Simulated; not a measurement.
SrIr$_{2}$, a database entry at a rescaled volume

```
Ir Sr
1.0
     0.00000    3.84974    3.84974
     3.84974    0.00000    3.84974
     3.84974    3.84974    0.00000
Ir Sr
4 2
Cartesian
  4.8122 4.8122 4.8122
  4.8122 2.8873 2.8873
  2.8873 2.8873 4.8122
  2.8873 4.8122 2.8873
  0.0000 0.0000 0.0000
  1.9249 1.9249 1.9249
```

Single point with PBE, no spin polarisation. Cutoff 420 eV, PAW datasets, 8×8×8 Γ-centred k mesh, fermi-dirac filling (width 0.1 eV).

(1) Which element gives electrons and which takes them?

(2) Is there a gap?

(3) What do density and ELF say about some of the short contacts?

(4) What does the stress say?

Origin: a database entry at a rescaled volume. Caveats: many states at the Fermi level without spin polarisation, so a magnetic state may lie lower.

Answers

(1) Bader charges in e: Sr +1.27, Ir -0.63. In the mean Sr gives up most and Ir takes most.

(2) It is a metal, with about 5.6 states/eV a cell as the mean within 0.25 eV of the Fermi level, mostly Ir d (93 %).

(3) Ir–Ir at 2.72 Å: least valence density 0.43 e/Å³ and ELF 0.36 there. Ir–Sr at 3.19 Å: least valence density 0.15 e/Å³ and ELF 0.09 there. Sr–Sr at 3.33 Å: least valence density 0.06 e/Å³ and ELF 0.02 there. Both are smooth PAW fields, read partly inside the augmentation spheres.

(4) The pressure is 2.9 GPa (compression positive), so with the atoms held at these fractions the cell would first expand.

Time and hardware: the run behind this (6 atoms in its input) took 41 s of wall time on one thread (processor not recorded). The program was a development build.
